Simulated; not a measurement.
Method: DFT PBE, scalar-relativistic, plane waves, PAW. Settings: cutoff 420 eV, Γ-centred meshes spaced at most about 0.3 Å⁻¹, and about 0.25 Å⁻¹ or finer for metals (2π included), Gaussian smearing. No spin polarisation in the final relaxations.

All energies are static (0 K, no zero-point motion). Lower structures may exist.

Question: Order these relaxed structures of SnF2 by energy, lowest first, with the energy over the lowest of them.
1.

```cif
data_structure
_symmetry_space_group_name_H-M 'R-3m:H'
_symmetry_Int_Tables_number 166
_cell_length_a 4.2163
_cell_length_b 4.2163
_cell_length_c 21.7837
_cell_angle_alpha 90.000
_cell_angle_beta 90.000
_cell_angle_gamma 120.000
_cell_volume 335.38
loop_
_atom_site_label
_atom_site_type_symbol
_atom_site_symmetry_multiplicity
_atom_site_Wyckoff_symbol
_atom_site_fract_x
_atom_site_fract_y
_atom_site_fract_z
_atom_site_occupancy
Sn1 Sn 6 c 0.00000 0.00000 0.90689 1
F1 F 6 c 0.66667 0.33333 0.74560 1
F2 F 6 c 0.00000 0.00000 0.80651 1
```

2.

```cif
data_structure
_symmetry_space_group_name_H-M 'P4/mmm'
_symmetry_Int_Tables_number 123
_cell_length_a 3.2321
_cell_length_b 3.2321
_cell_length_c 7.0573
_cell_angle_alpha 90.000
_cell_angle_beta 90.000
_cell_angle_gamma 90.000
_cell_volume 73.72
loop_
_atom_site_label
_atom_site_type_symbol
_atom_site_symmetry_multiplicity
_atom_site_Wyckoff_symbol
_atom_site_fract_x
_atom_site_fract_y
_atom_site_fract_z
_atom_site_occupancy
Sn1 Sn 1 b 0.00000 0.00000 0.50000 1
F1 F 2 g 0.00000 0.00000 0.77879 1
```

3.

```cif
data_structure
_symmetry_space_group_name_H-M 'P2_12_12_1'
_symmetry_Int_Tables_number 19
_cell_length_a 5.2637
_cell_length_b 5.3053
_cell_length_c 8.5825
_cell_angle_alpha 90.000
_cell_angle_beta 90.000
_cell_angle_gamma 90.000
_cell_volume 239.67
loop_
_atom_site_label
_atom_site_type_symbol
_atom_site_symmetry_multiplicity
_atom_site_Wyckoff_symbol
_atom_site_fract_x
_atom_site_fract_y
_atom_site_fract_z
_atom_site_occupancy
Sn1 Sn 4 a 0.75294 0.50469 0.12509 1
F1 F 4 a 0.01375 0.64127 0.95693 1
F2 F 4 a 0.89450 0.76141 0.29330 1
```

4.

```cif
data_structure
_symmetry_space_group_name_H-M 'P4/mmm'
_symmetry_Int_Tables_number 123
_cell_length_a 4.3743
_cell_length_b 4.3743
_cell_length_c 2.9652
_cell_angle_alpha 90.000
_cell_angle_beta 90.000
_cell_angle_gamma 90.000
_cell_volume 56.74
loop_
_atom_site_label
_atom_site_type_symbol
_atom_site_symmetry_multiplicity
_atom_site_Wyckoff_symbol
_atom_site_fract_x
_atom_site_fract_y
_atom_site_fract_z
_atom_site_occupancy
Sn1 Sn 1 a 0.00000 0.00000 0.00000 1
F1 F 2 f 0.50000 0.00000 0.00000 1
```

Answer: 3 (0 meV/atom), 1 (82 meV/atom), 4 (177 meV/atom), 2 (938 meV/atom). Forms: 3 P2_12_12_1; 1 R-3m; 4 P4/mmm; 2 P4/mmm. Counting F atoms around Sn (those within 1.25 times the shortest such distance or 1.15 times the sum of covalent radii; a plus sign parts nearer from farther groups): cell 3 has Sn 2+2; cell 1 has Sn 1+6; cell 4 has Sn 4; cell 2 has Sn 2.

No dispersion correction is applied, so the spacing and binding between layers, chains or molecules are poorly described (R-3m, P4/mmm at 24.6 Å³/atom), and this can change margins and order among such cells. The P2_12_12_1 cell at 20.0 Å³/atom was relaxed from a cell as deposited in COD. Cells relaxed within their symmetry can be saddle points. Some candidate types were left out of the draw beforehand, so a known form may be missing.

Timing: 4 of the runs behind this (PBE cell relaxation; inputs of 3 to 12 atoms) took 13 s to 4.2 min of wall time each, on one thread of Intel Xeon 6975P-C (Granite Rapids). Launch command: `dft run input.yaml --threads 1 --pin off --max-ram 2560MiB --backend cpu --events-out ev --progress --plain --runs-dir out`. The hosts were shared with other jobs. The program was a development build.
